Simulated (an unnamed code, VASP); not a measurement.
## CsH: VASP beside the unnamed code

```
Cs H
1.0
     3.68033    0.00000    0.00000
     0.00000    3.68033    0.00000
     0.00000    0.00000    3.84572
Cs H
1 1
Cartesian
  0.0000 0.0000 0.0000
  1.8402 1.8402 1.9229
```

Alike in both runs: task single point; functional PBE; k mesh 6 × 6 × 6; occupations gaussian, width 0.02 eV; no spin polarisation.

|  | VASP | unnamed code |
| --- | --- | --- |
| version | VASP 6.6.1 | unnamed code |
| potentials or method | VASP PAW PBE potentials, release 64 (Cs_sv, H) | scalar-relativistic, plane waves, PAW |
| plane-wave cutoff (eV) | 520 | 420 |
| valence electrons in the cell | 10 | 10 |

|  | VASP | unnamed code | unnamed code less VASP |
| --- | --- | --- | --- |
| gap on the k mesh at the Fermi level (eV) | 2.47 | 2.51 | +0.045 |
| least direct gap on the mesh (eV) | 2.47 | 2.51 | +0.045 |
| pressure (GPa) | 1.5 | 1.4 | -0.07 |
| largest component of the traceless stress (GPa) | 1.40 | 1.39 | -0.015 |

The functional is the same, so the differences come from potentials, cutoffs and numerics.

Caveats: spin-orbit coupling is left out, which moves the levels of the heavy elements. A k mesh can miss the band edges.
